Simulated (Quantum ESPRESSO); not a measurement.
# BeSe (F-43m) in Quantum ESPRESSO: further runs, part 4 of 4

Quantum ESPRESSO 7.5. Earlier steps stand in the parts before.

## Step 6: Dielectric tensor, PBEsol

Input file pw.in:

```
&CONTROL
  calculation = 'scf'
  prefix = 'pwscf'
  outdir = './tmp'
  pseudo_dir = './pseudo'
  tprnfor = .true.
  tstress = .true.
  disk_io = 'low'
/
&SYSTEM
  ibrav = 0
  A = 3.58503138
  nat = 2
  ntyp = 2
  ecutwfc = 45
  ecutrho = 360
  nbnd = 10
  occupations = 'smearing'
  smearing = 'fd'
  degauss = 0.00367493
/
&ELECTRONS
  conv_thr = 4d-10
  electron_maxstep = 120
  mixing_beta = 0.5
/
ATOMIC_SPECIES
Se    78.9710 se_pbesol_v1.uspp.F.UPF
Be     9.0122 be_pbesol_v1.4.uspp.F.UPF
CELL_PARAMETERS alat
   0.0000000000    0.7071067813    0.7071067813
   0.7071067813    0.0000000000    0.7071067813
   0.7071067813    0.7071067813    0.0000000000
ATOMIC_POSITIONS alat
Se     1.0606601720    1.0606601720    1.0606601720
Be     0.0000000000    0.0000000000    0.0000000000
K_POINTS automatic
12 12 12 1 1 1
```

Input file scf2.in:

```
&CONTROL
  calculation = 'scf'
  prefix = 'pwscf'
  outdir = './tmp'
  pseudo_dir = './pseudo'
  tprnfor = .true.
  tstress = .true.
  disk_io = 'low'
/
&SYSTEM
  ibrav = 0
  A = 3.58503138
  nat = 2
  ntyp = 2
  ecutwfc = 45
  ecutrho = 360
  nbnd = 10
  occupations = 'fixed'
/
&ELECTRONS
  conv_thr = 1d-13
  electron_maxstep = 120
  mixing_beta = 0.5
  startingpot = 'file'
  startingwfc = 'file'
/
ATOMIC_SPECIES
Se    78.9710 se_pbesol_v1.uspp.F.UPF
Be     9.0122 be_pbesol_v1.4.uspp.F.UPF
CELL_PARAMETERS alat
   0.0000000000    0.7071067813    0.7071067813
   0.7071067813    0.0000000000    0.7071067813
   0.7071067813    0.7071067813    0.0000000000
ATOMIC_POSITIONS alat
Se     1.0606601720    1.0606601720    1.0606601720
Be     0.0000000000    0.0000000000    0.0000000000
K_POINTS automatic
12 12 12 1 1 1
```

Input file ph.in:

```
dielectric of BeSe
&INPUTPH
  prefix = 'pwscf'
  outdir = './tmp'
  tr2_ph = 1d-18
  fildyn = 'dyn'
  niter_ph = 90
  alpha_mix(1) = 0.7
  epsil = .true.
  trans = .false.
  zeu = .true.
/
0.0000000000 0.0000000000 0.0000000000
```

Potentials or basis: GBRV 1.5 PBEsol.

The run is started by

```console
OMP_NUM_THREADS=1 pw.x -in pw.in > pw.out
OMP_NUM_THREADS=1 pw.x -in scf2.in > scf2.out
OMP_NUM_THREADS=1 ph.x -in ph.in > ph.out
```

pw.out:

```text
This program is part of the open-source Quantum ESPRESSO suite
     for quantum simulation of materials; please cite
         "P. Giannozzi et al., J. Phys.:Condens. Matter 21 395502 (2009);
         "P. Giannozzi et al., J. Phys.:Condens. Matter 29 465901 (2017);
         "P. Giannozzi et al., J. Chem. Phys. 152 154105 (2020);
     in publications or presentations arising from this work. More details at

     Message from routine setup:
     using ibrav=0 with symmetry is DISCOURAGED, use correct ibrav instead

     G-vector sticks info
     --------------------
     sticks:   dense  smooth     PW     G-vecs:    dense   smooth      PW
     Sum        1147     571    187                25509     8873    1687

     Using Slab Decomposition

     bravais-lattice index     =            0
     lattice parameter (alat)  =       6.7747  a.u.
     unit-cell volume          =     219.8672 (a.u.)^3
     number of atoms/cell      =            2
     number of atomic types    =            2
     number of electrons       =        10.00
     number of Kohn-Sham states=           10
     kinetic-energy cutoff     =      45.0000  Ry
     charge density cutoff     =     360.0000  Ry
     scf convergence threshold =      4.0E-10
     mixing beta               =       0.5000
     number of iterations used =            8  plain     mixing
     Exchange-correlation= SLA  PW   PSX  PSC
                           (   1   4  10   8   0   0   0)

     celldm(1)=   6.774727  celldm(2)=   0.000000  celldm(3)=   0.000000
     celldm(4)=   0.000000  celldm(5)=   0.000000  celldm(6)=   0.000000

     crystal axes: (cart. coord. in units of alat)
               a(1) = (   0.000000   0.707107   0.707107 )
               a(2) = (   0.707107   0.000000   0.707107 )
               a(3) = (   0.707107   0.707107   0.000000 )

     reciprocal axes: (cart. coord. in units 2 pi/alat)
               b(1) = ( -0.707107  0.707107  0.707107 )
               b(2) = (  0.707107 -0.707107  0.707107 )
               b(3) = (  0.707107  0.707107 -0.707107 )

     PseudoPot. # 1 for Se read from file:
     se_pbesol_v1.uspp.F.UPF
     Pseudo is Ultrasoft + core correction, Zval =  6.0
     Generated by new atomic code, or converted to UPF format
     Using radial grid of  877 points,  6 beta functions with:
                l(1) =   0
                l(2) =   0
                l(3) =   1
                l(4) =   1
                l(5) =   2
                l(6) =   2
     Q(r) pseudized with  8 coefficients,  rinner =    1.300   1.300   1.300
                                                       1.300   1.300

     PseudoPot. # 2 for Be read from file:
     be_pbesol_v1.4.uspp.F.UPF
     Pseudo is Ultrasoft, Zval =  4.0
     Generated by new atomic code, or converted to UPF format
     Using radial grid of  769 points,  6 beta functions with:
                l(1) =   0
                l(2) =   0
                l(3) =   0
                l(4) =   1
                l(5) =   1
                l(6) =   2
     Q(r) pseudized with 10 coefficients,  rinner =    1.000   1.000   1.000
                                                       1.000   1.000

     atomic species   valence    mass     pseudopotential
     Se                6.00    78.97100     Se( 1.00)
     Be                4.00     9.01220     Be( 1.00)

     24 Sym. Ops. (no inversion) found

   Cartesian axes

     site n.     atom                  positions (alat units)
         1        Se     tau(   1) = (   1.0606602   1.0606602   1.0606602  )
         2        Be     tau(   2) = (   0.0000000   0.0000000   0.0000000  )

     number of k points=   182  Fermi-Dirac smearing, width (Ry)=  0.0037

     Number of k-points >= 100: set verbosity='high' to print them.

     Dense  grid:    25509 G-vectors     FFT dimensions: (  45,  45,  45)

     Smooth grid:     8873 G-vectors     FFT dimensions: (  30,  30,  30)

     Initial potential from superposition of free atoms

     starting charge       9.9998, renormalised to      10.0000
     Starting wfcs are    9 randomized atomic wfcs +    1 random wfcs

     Self-consistent Calculation

     iteration #  1     ecut=    45.00 Ry     beta= 0.50
     Davidson diagonalization with overlap
     ethr =  1.00E-02,  avg # of iterations =  5.0

     Threshold (ethr) on eigenvalues was too large:
     Diagonalizing with lowered threshold

     Davidson diagonalization with overlap
     ethr =  3.40E-04,  avg # of iterations =  2.1

     total energy              =     -71.52022133 Ry
     estimated scf accuracy    <       0.03449968 Ry

     iteration #  2     ecut=    45.00 Ry     beta= 0.50
     Davidson diagonalization with overlap
     ethr =  3.45E-04,  avg # of iterations =  1.3

     total energy              =     -71.51991779 Ry
     estimated scf accuracy    <       0.00516664 Ry

     iteration #  3     ecut=    45.00 Ry     beta= 0.50
     Davidson diagonalization with overlap
     ethr =  5.17E-05,  avg # of iterations =  3.3

     total energy              =     -71.52028399 Ry
     estimated scf accuracy    <       0.00008085 Ry

     iteration #  4     ecut=    45.00 Ry     beta= 0.50
     Davidson diagonalization with overlap
     ethr =  8.08E-07,  avg # of iterations =  6.6

     total energy              =     -71.52032583 Ry
     estimated scf accuracy    <       0.00000058 Ry

     iteration #  5     ecut=    45.00 Ry     beta= 0.50
     Davidson diagonalization with overlap
     ethr =  5.83E-09,  avg # of iterations =  6.4

     total energy              =     -71.52032729 Ry
     estimated scf accuracy    <       0.00000006 Ry

     iteration #  6     ecut=    45.00 Ry     beta= 0.50
     Davidson diagonalization with overlap
     ethr =  5.69E-10,  avg # of iterations =  3.4

     total energy              =     -71.52032731 Ry
     estimated scf accuracy    <          7.2E-09 Ry

     iteration #  7     ecut=    45.00 Ry     beta= 0.50
     Davidson diagonalization with overlap
     ethr =  7.23E-11,  avg # of iterations =  2.3

     End of self-consistent calculation

     Number of k-points >= 100: set verbosity='high' to print the bands.

     the Fermi energy is     6.7744 ev

!    total energy              =     -71.52032731 Ry
     estimated scf accuracy    <          6.4E-11 Ry
     smearing contrib. (-TS)   =      -0.00000000 Ry
     internal energy E=F+TS    =     -71.52032731 Ry

     The total energy is F=E-TS. E is the sum of the following terms:
     one-electron contribution =     -15.81777408 Ry
     hartree contribution      =       7.63366825 Ry
     xc contribution           =     -34.43440397 Ry
     ewald contribution        =     -28.90181752 Ry

     convergence has been achieved in   7 iterations

     Forces acting on atoms (cartesian axes, Ry/au):

     atom    1 type  1   force =    -0.00000000   -0.00000000   -0.00000000
     atom    2 type  2   force =    -0.00000000    0.00000000    0.00000000

     Total force =     0.000000     Total SCF correction =     0.000000

     Computing stress (Cartesian axis) and pressure

          total   stress  (Ry/bohr**3)                   (kbar)     P=       31.30
   0.00021280  -0.00000000   0.00000000           31.30       -0.00        0.00
  -0.00000000   0.00021280   0.00000000           -0.00       31.30        0.00
   0.00000000   0.00000000   0.00021280            0.00        0.00       31.30

=------------------------------------------------------------------------------=
   JOB DONE.
=------------------------------------------------------------------------------=
```

scf2.out:

```text
This program is part of the open-source Quantum ESPRESSO suite
     for quantum simulation of materials; please cite
         "P. Giannozzi et al., J. Phys.:Condens. Matter 21 395502 (2009);
         "P. Giannozzi et al., J. Phys.:Condens. Matter 29 465901 (2017);
         "P. Giannozzi et al., J. Chem. Phys. 152 154105 (2020);
[... 146 lines left out ...]
   0.00000000   0.00021287   0.00000000            0.00       31.31        0.00
   0.00000000   0.00000000   0.00021287            0.00        0.00       31.31

=------------------------------------------------------------------------------=
   JOB DONE.
=------------------------------------------------------------------------------=
```

Wall time 5.6 min (1 thread of Arm Neoverse V1, shared host); peak memory 0.15 GiB.

Results:

```yaml
Free_energy: -973.0836 eV
Pressure: 3.1 GPa
Electronic_dielectric_tensor_diagonal: 6.17
Born_charges_mean_of_the_diagonal: Se -1.47; Be +1.48 e
```

Electronic dielectric tensor:
```
6.17 0.00 0.00
0.00 6.17 0.00
0.00 0.00 6.17
```

Born effective charge tensors (e):
atom 1, Se
```
-1.47  0.00  0.00
 0.00 -1.47  0.00
 0.00  0.00 -1.47
```
atom 2, Be
```
1.48 0.00 0.00
0.00 1.48 0.00
0.00 0.00 1.48
```

Caveat: the cell is more than 3 GPa from zero pressure, which shifts response properties.

## Step 7: The runs side by side

| k mesh | pressure (GPa) |
| --- | --- |
| 4 × 4 × 4, shifted | 3.1 |
| 6 × 6 × 6, shifted | 3.1 |
| 8 × 8 × 8, shifted | 3.1 |
| 10 × 10 × 10, shifted | 3.1 |
| 12 × 12 × 12, shifted | 3.1 |

Alike in all rows: task dielectric tensor; level PBEsol; potentials or basis GBRV 1.5 PBEsol; no spin polarisation; cell as given; cutoff (eV) 612; smearing fermi-dirac 0.05 eV.

Caveats: the cell is more than 3 GPa from zero pressure, which shifts response properties.

Total energies depend on the potentials used, so only differences within one code and one set of settings carry meaning.
